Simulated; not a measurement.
Input and command of a calculation (plane waves; scalar-relativistic PAW potentials unless the input names others):

```yaml
crystal:
  lattice:
    - [3.7938929529, 0.22497438, 0.0306715071]
    - [0.22497438, 3.7938929529, -0.0306715071]
    - [0.0247272729, -0.0247272729, 3.191178509]
  atoms:
    - { symbol: Ca, position: [0.0003155411, 0.0003155411, 0.5] }
    - { symbol: F, position: [0.0226022678, 0.4770821911, -0.0068751266] }
    - { symbol: F, position: [0.4770821911, 0.0226022678, 0.0068751266] }
basis:
  ecutwfc: "30 meV"
kpoints:
  mp_grid: { grid: [6, 6, 8] }
hamiltonian:
  xc: pbe
scf:
  occupations: { method: gaussian, width: 0.02 }
  max_iter: 100
output:
  forces: true
  eigenvalues: true
  stress: true
```

```bash
dft run input.yaml --threads 1 --pin off --max-ram 1331MiB --backend cpu --events-out ev --progress --plain --runs-dir out
```

Question: Will this input run?

Answer: The program refuses it, because of a cutoff in the wrong unit (basis.ecutwfc: 420 → "30 meV"). With the sound run's settings it is accepted.

Abridged log:
```
Error: inconsistent input (basis.ecutwfc, kpoints): the smallest per-k basis holds n_pw = 0 plane waves (k-point 1, counted from 0 among those solved) but the deck needs at least 13 band(s) per channel, and no run solves more bands than the smallest per-k basis has plane waves; raise basis.ecutwfc until the smallest per-k basis, which caps the automatic band count, holds at least 13 plane waves
```